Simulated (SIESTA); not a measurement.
**Cr under changes of volume**

One of the cells (13.784 Å³/atom); the others are scaled copies at fixed shape and fractional positions:

```
Cr
1.0
     2.69578    0.00000    0.00000
    -1.34789    2.33462    0.00000
     0.00000    0.00000    4.38040
Cr
2
Cartesian
  1.3479 0.7782 3.2853
  0.0000 1.5564 1.0951
```

This isn't the form of Cr at room conditions, which is bcc.

| Property | Result |
| --- | --- |
| Program | SIESTA 5.4.2 |
| Functional | LDA |
| Potentials or basis | PseudoDojo 0.4 standard (LDA files) |
| Basis | DZP (energy shift 0.003 Ry; two zetas on semicore shells) |
| Grid cutoff | 800 Ry |
| Energy shift | 0.003 Ry |
| k mesh | 8 × 8 × 4 |
| Occupations | fermi-dirac, width 0.05 eV |
| Spin | collinear spin, ferromagnetic start |
| Starting moments | [3.0, 3.0] μB |

```tsv
volume (Å³/atom)	energy over the lowest point (meV/atom)	pressure (GPa)	moment (μB per cell)
13.222	0.00	-33.4	0.96
13.503	60.77	-35.8	1.04
13.784	125.69	-37.9	1.13
14.066	194.15	-39.6	1.26
14.347	?	?	?
```

Question: What does the run at 14.347 Å³/atom give?

Answer: Energy over the lowest point 264.68 meV/atom; pressure -40.5 GPa; moment 1.57 μB per cell.

Worked out: A Birch-Murnaghan fit of order 2 (a polynomial in V^(-2/3)) to the other rows has no minimum within the range. It gives 265.51 meV/atom at 14.347 Å³/atom, against the run's 264.68, and -dE/dV = -41.5 GPa, against -40.5. A parabola through the other rows of the moment, of slope 0.572 μB per Å³/atom there, extrapolates to 1.41 μB, against the run's 1.57.

Energies are extrapolated to zero smearing.

Caveats: some runs use coarse meshes; the cell as given lies far from equilibrium; the basis of atomic orbitals isn't converged, which shifts pressures, moduli and gaps.

Run times: 4 of the runs behind this (LDA single point; inputs of 2 atoms) took 3.8 to 4.5 min of wall time each, on one thread of Arm Neoverse V1 or Intel Xeon 6975P-C (Granite Rapids). Launch command of the longest: `siesta Cr.fdf > Cr.out 2>&1`. The hosts were shared with other jobs.
